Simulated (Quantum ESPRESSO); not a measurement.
# SnS (P1) in Quantum ESPRESSO: convergence with wavefunction cutoff

Aim: find how far wavefunction cutoff must go before the results for SnS settle, at PBEsol. This setting moves, with any that are tied to it; all else stays.

All numbers are computed with Quantum ESPRESSO 7.5; they aren't measurements. Logs are shortened: lines on timing, memory, paths and dates and some standing lists are left out, and cuts for length are marked.

## Step 1: The cell of the first run

The typed cell holds 2 atoms: a = 4.618 Å, b = 4.618 Å, c = 4.618 Å, α = 60.00°, β = 60.00°, γ = 60.00°.

The cell comes from a database or a generator and needn't be the stable form of this composition.

The cell isn't the ideal one: atoms moved at random, drawn with an rms of 0.1 Å.

## Step 2: With wavefunction cutoff 29 Ry

pw.in

```
&CONTROL
  calculation = 'scf'
  prefix = 'pwscf'
  outdir = './tmp'
  pseudo_dir = './pseudo'
  tprnfor = .true.
  tstress = .true.
  disk_io = 'nowf'
/
&SYSTEM
  ibrav = 0
  nat = 2
  ntyp = 2
  ecutwfc = 29
  nbnd = 16
  occupations = 'smearing'
  smearing = 'mv'
  degauss = 0.00367493
/
&ELECTRONS
  conv_thr = 4d-10
  electron_maxstep = 120
  mixing_beta = 0.5
/
ATOMIC_SPECIES
Sn   118.7100 Sn.upf
S     32.0600 S.upf
CELL_PARAMETERS angstrom
   0.0000000000    3.2651420000    3.2651420000
   3.2651420000    0.0000000000    3.2651420000
   3.2651420000    3.2651420000    0.0000000000
ATOMIC_POSITIONS crystal
Sn     0.0236170000    0.0037460000   -0.0291090000
S      0.2322810000    0.2458680000    0.2728440000
K_POINTS automatic
6 6 6 0 0 0
```

Potentials or basis: PseudoDojo 0.4.1 SR PBEsol standard.

Command:

```bash
OMP_NUM_THREADS=1 pw.x -in pw.in > pw.out
```

pw.out:

```text
This program is part of the open-source Quantum ESPRESSO suite
     for quantum simulation of materials; please cite
[... 6 lines left out ...]
     --------------------
     sticks:   dense  smooth     PW     G-vecs:    dense   smooth      PW
     Sum         595     595    199                 9841     9841    1759

     Using Slab Decomposition

     bravais-lattice index     =            0
     lattice parameter (alat)  =       8.7260  a.u.
     unit-cell volume          =     469.8214 (a.u.)^3
     number of atoms/cell      =            2
     number of atomic types    =            2
     number of electrons       =        20.00
     number of Kohn-Sham states=           16
     kinetic-energy cutoff     =      29.0000  Ry
     charge density cutoff     =     116.0000  Ry
     scf convergence threshold =      4.0E-10
     mixing beta               =       0.5000
     number of iterations used =            8  plain     mixing
     Exchange-correlation= PBESOL
                           (   1   4  10   8   0   0   0)

     celldm(1)=   8.726015  celldm(2)=   0.000000  celldm(3)=   0.000000
     celldm(4)=   0.000000  celldm(5)=   0.000000  celldm(6)=   0.000000

     crystal axes: (cart. coord. in units of alat)
               a(1) = (   0.000000   0.707107   0.707107 )
               a(2) = (   0.707107   0.000000   0.707107 )
               a(3) = (   0.707107   0.707107   0.000000 )

     reciprocal axes: (cart. coord. in units 2 pi/alat)
               b(1) = ( -0.707107  0.707107  0.707107 )
               b(2) = (  0.707107 -0.707107  0.707107 )
               b(3) = (  0.707107  0.707107 -0.707107 )

     PseudoPot. # 1 for Sn read from file:
     Sn.upf
     Pseudo is Norm-conserving + core correction, Zval = 14.0
     Generated using ONCVPSP code by D. R. Hamann
     Using radial grid of 1628 points,  6 beta functions with:
                l(1) =   0
                l(2) =   0
                l(3) =   1
                l(4) =   1
                l(5) =   2
                l(6) =   2

     PseudoPot. # 2 for S  read from file:
     S.upf
     Pseudo is Norm-conserving + core correction, Zval =  6.0
     Generated using ONCVPSP code by D. R. Hamann
     Using radial grid of 1146 points,  6 beta functions with:
                l(1) =   0
                l(2) =   0
                l(3) =   1
                l(4) =   1
                l(5) =   2
                l(6) =   2

     atomic species   valence    mass     pseudopotential
     Sn               14.00   118.71000     Sn( 1.00)
     S                 6.00    32.06000     S ( 1.00)

     No symmetry found

   Cartesian axes

     site n.     atom                  positions (alat units)
         1        Sn     tau(   1) = (  -0.0179343  -0.0038834   0.0193486  )
         2        S      tau(   2) = (   0.3667848   0.3571773   0.3381024  )

     number of k points=   112  Marzari-Vanderbilt smearing, width (Ry)=  0.0037

     Number of k-points >= 100: set verbosity='high' to print them.

     Dense  grid:     9841 G-vectors     FFT dimensions: (  30,  30,  30)

     Initial potential from superposition of free atoms

     starting charge      19.9986, renormalised to      20.0000

     negative rho (up, down):  1.426E-03 0.000E+00
     Starting wfcs are   13 randomized atomic wfcs +    3 random wfcs

     Self-consistent Calculation

     iteration #  1     ecut=    29.00 Ry     beta= 0.50
     Davidson diagonalization with overlap
     ethr =  1.00E-02,  avg # of iterations =  7.4

     negative rho (up, down):  7.049E-04 0.000E+00

     total energy              =    -175.19260782 Ry
     estimated scf accuracy    <       0.98475038 Ry

     iteration #  2     ecut=    29.00 Ry     beta= 0.50
     Davidson diagonalization with overlap
     ethr =  4.92E-03,  avg # of iterations =  2.1

     negative rho (up, down):  3.651E-04 0.000E+00

     total energy              =    -175.29163258 Ry
     estimated scf accuracy    <       0.16936462 Ry

     iteration #  3     ecut=    29.00 Ry     beta= 0.50
     Davidson diagonalization with overlap
     ethr =  8.47E-04,  avg # of iterations =  2.3

     negative rho (up, down):  1.096E-04 0.000E+00

     total energy              =    -175.31575383 Ry
     estimated scf accuracy    <       0.04138070 Ry

     iteration #  4     ecut=    29.00 Ry     beta= 0.50
     Davidson diagonalization with overlap
     ethr =  2.07E-04,  avg # of iterations =  1.8

     total energy              =    -175.31997129 Ry
     estimated scf accuracy    <       0.00231742 Ry

     iteration #  5     ecut=    29.00 Ry     beta= 0.50
     Davidson diagonalization with overlap
     ethr =  1.16E-05,  avg # of iterations =  5.2

     total energy              =    -175.32020076 Ry
     estimated scf accuracy    <       0.00009474 Ry

     iteration #  6     ecut=    29.00 Ry     beta= 0.50
     Davidson diagonalization with overlap
     ethr =  4.74E-07,  avg # of iterations =  3.4

     total energy              =    -175.32022424 Ry
     estimated scf accuracy    <       0.00000743 Ry

     iteration #  7     ecut=    29.00 Ry     beta= 0.50
     Davidson diagonalization with overlap
     ethr =  3.71E-08,  avg # of iterations =  1.6

     total energy              =    -175.32022440 Ry
     estimated scf accuracy    <       0.00000122 Ry

     iteration #  8     ecut=    29.00 Ry     beta= 0.50
     Davidson diagonalization with overlap
     ethr =  6.08E-09,  avg # of iterations =  2.0

     total energy              =    -175.32022471 Ry
     estimated scf accuracy    <       0.00000010 Ry

     iteration #  9     ecut=    29.00 Ry     beta= 0.50
     Davidson diagonalization with overlap
     ethr =  5.16E-10,  avg # of iterations =  1.8

     total energy              =    -175.32022473 Ry
     estimated scf accuracy    <          1.5E-09 Ry

     iteration # 10     ecut=    29.00 Ry     beta= 0.50
     Davidson diagonalization with overlap
     ethr =  7.44E-12,  avg # of iterations =  3.3

     End of self-consistent calculation

     Number of k-points >= 100: set verbosity='high' to print the bands.

     the Fermi energy is     4.8196 ev

!    total energy              =    -175.32022473 Ry
     estimated scf accuracy    <          4.2E-11 Ry
     smearing contrib. (-TS)   =       0.00000000 Ry
     internal energy E=F+TS    =    -175.32022474 Ry

     The total energy is F=E-TS. E is the sum of the following terms:
     one-electron contribution =     -76.95121535 Ry
     hartree contribution      =      47.04971682 Ry
     xc contribution           =     -48.44630557 Ry
     ewald contribution        =     -96.97242064 Ry

     convergence has been achieved in  10 iterations

     Forces acting on atoms (cartesian axes, Ry/au):

     atom    1 type  1   force =     0.01175578    0.00760753   -0.01302663
     atom    2 type  2   force =    -0.01175578   -0.00760753    0.01302663

     Total force =     0.027047     Total SCF correction =     0.000010

     Computing stress (Cartesian axis) and pressure

          total   stress  (Ry/bohr**3)                   (kbar)     P=    -3356.98
  -0.02282090   0.00004792  -0.00001107        -3357.07        7.05       -1.63
   0.00004792  -0.02281803  -0.00004233            7.05    -3356.65       -6.23
  -0.00001107  -0.00004233  -0.02282197           -1.63       -6.23    -3357.23

=------------------------------------------------------------------------------=
   JOB DONE.
=------------------------------------------------------------------------------=
```

Run time: 29 s. Hardware: 1 thread of Arm Neoverse V2, shared host; peak memory 0.06 GiB.

Results:

| Item | Value |
| --- | --- |
| Free energy | -2385.3532 eV |
| Pressure | -335.7 GPa |
| Largest force | 0.492 eV/Å |
| Band gap on the k mesh | 0.32 eV, indirect (least direct gap 0.76 eV) |

## Step 3: With wavefunction cutoff 36 Ry

Changes to pw.in since step 2:

```diff
@@ -13,3 +13,3 @@
   ntyp = 2
-  ecutwfc = 29
+  ecutwfc = 36
   nbnd = 16
```

Potentials or basis: PseudoDojo 0.4.1 SR PBEsol standard.

Command:

```bash
OMP_NUM_THREADS=1 pw.x -in pw.in > pw.out
```

It took 47 s on 1 thread of Arm Neoverse V2, shared host; peak memory 0.08 GiB.

Results:

```yaml
Free_energy: -2420.7400 eV
Pressure: -174.9 GPa
Largest_force: 0.474 eV/Å
Band_gap_on_the_k_mesh: 0.25 eV, indirect (least direct gap 0.70 eV)
```

## Step 4: With wavefunction cutoff 43 Ry

Changes to pw.in since step 3:

```diff
@@ -13,3 +13,3 @@
   ntyp = 2
-  ecutwfc = 36
+  ecutwfc = 43
   nbnd = 16
```

Command:

```bash
OMP_NUM_THREADS=1 pw.x -in pw.in > pw.out
```

It took 64 s on 1 thread of Arm Neoverse V2, shared host; peak memory 0.1 GiB.

What came out:

| Property | Result |
| --- | --- |
| Free energy | -2434.3974 eV |
| Pressure | -70.4 GPa |
| Largest force | 0.467 eV/Å |
| Band gap on the k mesh | 0.23 eV, indirect (least direct gap 0.69 eV) |

## Step 5: With wavefunction cutoff 50 Ry

Changes to pw.in since step 4:

```diff
@@ -13,3 +13,3 @@
   ntyp = 2
-  ecutwfc = 43
+  ecutwfc = 50
   nbnd = 16
```

Command:

```bash
OMP_NUM_THREADS=1 pw.x -in pw.in > pw.out
```

Run time: 63 s. Hardware: 1 thread of Arm Neoverse V2, shared host; peak memory 0.12 GiB.

What came out:

```yaml
Free_energy: -2438.4803 eV
Pressure: -22.0 GPa
Largest_force: 0.465 eV/Å
Band_gap_on_the_k_mesh: 0.22 eV, indirect (least direct gap 0.68 eV)
```

## Step 6: With wavefunction cutoff 58 Ry

Changes to pw.in since step 5:

```diff
@@ -13,3 +13,3 @@
   ntyp = 2
-  ecutwfc = 50
+  ecutwfc = 58
   nbnd = 16
```

Potentials or basis: PseudoDojo 0.4.1 SR PBEsol standard.

Command:

```bash
OMP_NUM_THREADS=1 pw.x -in pw.in > pw.out
```

Run time: 97 s. Hardware: 1 thread of Arm Neoverse V2, shared host; peak memory 0.14 GiB.

It converged, with:

* Free energy: -2439.4628 eV
* Pressure: -4.7 GPa
* Largest force: 0.464 eV/Å
* Band gap on the k mesh: 0.22 eV, indirect (least direct gap 0.68 eV)

## Step 7: With wavefunction cutoff 65 Ry

Changes to pw.in since step 6:

```diff
@@ -13,3 +13,3 @@
   ntyp = 2
-  ecutwfc = 58
+  ecutwfc = 65
   nbnd = 16
```

Command:

```bash
OMP_NUM_THREADS=1 pw.x -in pw.in > pw.out
```

Run time: 1.8 min. Hardware: 1 thread of Arm Neoverse V2, shared host; peak memory 0.16 GiB.

The run converged. Its results:

| Quantity | Value |
| --- | --- |
| Free energy | -2439.5704 eV |
| Pressure | -1.7 GPa |
| Largest force | 0.464 eV/Å |
| Band gap on the k mesh | 0.22 eV, indirect (least direct gap 0.68 eV) |

## Step 8: With wavefunction cutoff 72 Ry

Changes to pw.in since step 7:

```diff
@@ -13,3 +13,3 @@
   ntyp = 2
-  ecutwfc = 65
+  ecutwfc = 72
   nbnd = 16
```

Command:

```bash
OMP_NUM_THREADS=1 pw.x -in pw.in > pw.out
```

Wall time 1.9 min (1 thread of Arm Neoverse V2, shared host); peak memory 0.19 GiB.

Results (log left out):

- Free energy: -2439.5783 eV
- Pressure: -1.4 GPa
- Largest force: 0.464 eV/Å
- Band gap on the k mesh: 0.22 eV, indirect (least direct gap 0.68 eV)

## Step 9: With wavefunction cutoff 86 Ry

Changes to pw.in since step 8:

```diff
@@ -13,3 +13,3 @@
   ntyp = 2
-  ecutwfc = 72
+  ecutwfc = 86
   nbnd = 16
```

Potentials or basis: PseudoDojo 0.4.1 SR PBEsol standard.

Command:

```bash
OMP_NUM_THREADS=1 pw.x -in pw.in > pw.out
```

Run time: 3.3 min. Hardware: 1 thread of Arm Neoverse V2, shared host; peak memory 0.24 GiB.

The run converged. Its results:

* Free energy: -2439.5787 eV
* Pressure: -1.4 GPa
* Largest force: 0.464 eV/Å
* Band gap on the k mesh: 0.22 eV, indirect (least direct gap 0.68 eV)

## Step 10: With wavefunction cutoff 108 Ry

Changes to pw.in since step 9:

```diff
@@ -13,3 +13,3 @@
   ntyp = 2
-  ecutwfc = 86
+  ecutwfc = 108
   nbnd = 16
```

Command:

```bash
OMP_NUM_THREADS=1 pw.x -in pw.in > pw.out
```

It took 3.5 min on 1 thread of Arm Neoverse V2, shared host; peak memory 0.34 GiB.

The run converged. Its results:

```yaml
Free_energy: -2439.5789 eV
Pressure: -1.4 GPa
Largest_force: 0.464 eV/Å
Band_gap_on_the_k_mesh: 0.22 eV, indirect (least direct gap 0.68 eV)
```

## Step 11: The series at a glance

```csv
wavefunction cutoff,"energy less the tightest run, at zero smearing (meV/atom)",pressure (GPa),largest force (eV/Å),gap on the mesh (eV),SCF cycles,CPU time (s),peak memory (GiB)
29 Ry,27112.88,-335.70,0.492,0.324,10,29,0.06
36 Ry,9419.45,-174.95,0.474,0.251,10,47,0.08
43 Ry,2590.78,-70.36,0.467,0.229,10,64,0.1
50 Ry,549.34,-22.05,0.465,0.222,9,63,0.12
58 Ry,58.06,-4.69,0.464,0.220,9,97,0.14
65 Ry,4.25,-1.74,0.464,0.220,9,110,0.16
72 Ry,0.29,-1.37,0.464,0.220,9,110,0.19
86 Ry,0.11,-1.37,0.464,0.220,9,200,0.24
108 Ry,0.00,-1.37,0.464,0.220,9,210,0.34
```

Against the tightest run, the energy stays within 1 meV/atom from 72 Ry on; the pressure stays within 0.1 GPa from 72 Ry on; the largest force stays within 0.005 eV/Å from 43 Ry on; the gap on the mesh stays within 0.01 eV from 43 Ry on. The tightest run that finished is the yardstick and may itself not be fully converged.

Caveats: this smearing can shift energies of a crystal with a gap; spin-orbit coupling is left out, which moves the levels of the heavy elements.
